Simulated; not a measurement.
**Ti3Nb under changes of volume**

One of the cells (17.565 Å³/atom); the others are scaled copies at fixed shape and fractional positions:

```xyz
4
Lattice="-1.9776 1.9776 4.4915 1.9776 -1.9776 4.4915 1.9776 1.9776 -4.4915" Properties=species:S:1:pos:R:3 pbc="T T T"
Nb    0.0000    0.0000    0.0000
Ti    0.0000    0.0000    4.4915
Ti    1.9776    0.0000    2.2458
Ti    0.0000    1.9776    2.2458
```

The cell comes from a database or a generator and needn't be the stable form of this composition.

| Quantity | Value |
| --- | --- |
| Program | unnamed code |
| Functional | r2SCAN |
| Potentials or basis | built-in PAW |
| Cutoff | 500 eV (not typed: the program's choice for these potentials) |
| k mesh | 9 × 9 × 9 |
| Occupations | fermi-dirac, width 0.05 eV |
| Spin | no spin polarisation |

```tsv
volume (Å³/atom)	energy over the lowest point (meV/atom)	pressure (GPa)
16.511	20.72	7.7
16.863	7.48	4.6
17.214	0.77	1.7
17.565	0.00	-0.8
17.917	4.62	-3.2
18.268	?	?
18.619	28.25	-7.3
```

Problem. What does the run at 18.268 Å³/atom give?

Solution. Energy over the lowest point 14.19 meV/atom; pressure -5.3 GPa.

Worked out: A Birch-Murnaghan fit of order 3 (a polynomial in V^(-2/3)) to the other rows has its minimum at 17.44 Å³/atom with B0 = V·E''(V) = 127 GPa and B' = 3.5 at fixed shape and positions, which overstates the stiffness. It gives 14.19 meV/atom at 18.268 Å³/atom, against the run's 14.19, and -dE/dV = -5.4 GPa, against -5.3.

Energies are extrapolated to zero smearing.

Caveats: the PAW data sets come from PBE, with cores solved anew for the run's functional, which leaves a small shift of forces and pressure.

Time and hardware: 7 timed runs behind this (r2SCAN single point; inputs of 4 atoms) took 13 to 17 s of wall time each (median 16 s), on 2 threads of Arm Neoverse V2. Launch command: `dft run input.yaml --threads 2 --pin off --max-ram 5632MiB --backend cpu --events-out ev --progress --plain --runs-dir out`. The hosts were shared, and the program was a development build.
